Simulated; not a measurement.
## Relaxation of CuCl

Theory: DFT PBE, scalar-relativistic, plane waves, PAW. Run with 420 eV cutoff, 12×12×6 k-mesh, Gaussian smearing of 0.02 eV, no spin polarisation.

What was changed: biaxial strain in the a-b plane, c and atoms relaxed: -1.5 %.

Input:

```yaml
crystal:
  lattice:
    - [3.7609030143, 0.0, 0.0]
    - [-1.8804515072, 3.2570375516, 0.0]
    - [0.0, 0.0, 6.3805275579]
  atoms:
    - { symbol: Cu, position: [0.6666666667, 0.3333333333, 0.8719479801] }
    - { symbol: Cu, position: [0.3333333333, 0.6666666667, 0.3719479801] }
    - { symbol: Cl, position: [0.6666666667, 0.3333333333, 0.5030520199] }
    - { symbol: Cl, position: [0.3333333333, 0.6666666667, 0.0030520199] }
basis:
  ecutwfc: 420
kpoints:
  mp_grid: { grid: [12, 12, 6] }
hamiltonian:
  xc: pbe
scf:
  occupations: { method: gaussian, width: 0.02 }
output:
  forces: true
  stress: true
  eigenvalues: true
relax:
  adjacent_minimum: "off"
  f_tol: 0.008
  max_steps: 40
  cell: { stress_tol: 0.015, fix: [a, b, gamma] }
```

F is the free energy. Steps run on the plane waves of an earlier cell, but the last one, and at times one on the way, on a freshly chosen basis, so a repeated geometry can differ a little in energy. The held parts of the cell keep their stress, so P needn't end at zero.

Steps:

```
step F − F(1) (eV) largest force component (eV/Å) V (Å³/atom) P (GPa)
   1         0.0000                           0.093       19.539     1.05
   2        -0.0009                           0.087       19.556     0.99
   3        -0.0002                           0.102       19.468     1.23
   4        -0.0051                           0.032       19.621     0.73
   5        -0.0056                           0.002       19.656     0.62
   6        -0.0057                           0.002       19.656     0.62
```

Relaxed structure:

```cif
data_structure
_symmetry_space_group_name_H-M 'P 1'
_symmetry_Int_Tables_number 1
_cell_length_a 3.7609
_cell_length_b 3.7609
_cell_length_c 6.4187
_cell_angle_alpha 90.000
_cell_angle_beta 90.000
_cell_angle_gamma 120.000
_cell_volume 78.63
loop_
_atom_site_label
_atom_site_type_symbol
_atom_site_fract_x
_atom_site_fract_y
_atom_site_fract_z
_atom_site_occupancy
Cu1 Cu 0.66667 0.33333 0.86720 1
Cu2 Cu 0.33333 0.66667 0.36720 1
Cl1 Cl 0.66667 0.33333 0.50780 1
Cl2 Cl 0.33333 0.66667 0.00780 1
```

It takes space group P6_3mc (No. 186, hexagonal). Conventional cell: a = 3.761 Å, b = 3.761 Å, c = 6.419 Å, α = 90.00°, β = 90.00°, γ = 120.00°. Cu (site symmetry 3m) is surrounded by 4 Cl at 2.31 to 2.35 Å. Around Cl (site symmetry 3m) lie 4 Cu at 2.31 to 2.35 Å.

The run converged. The run took roughly 110 core-seconds.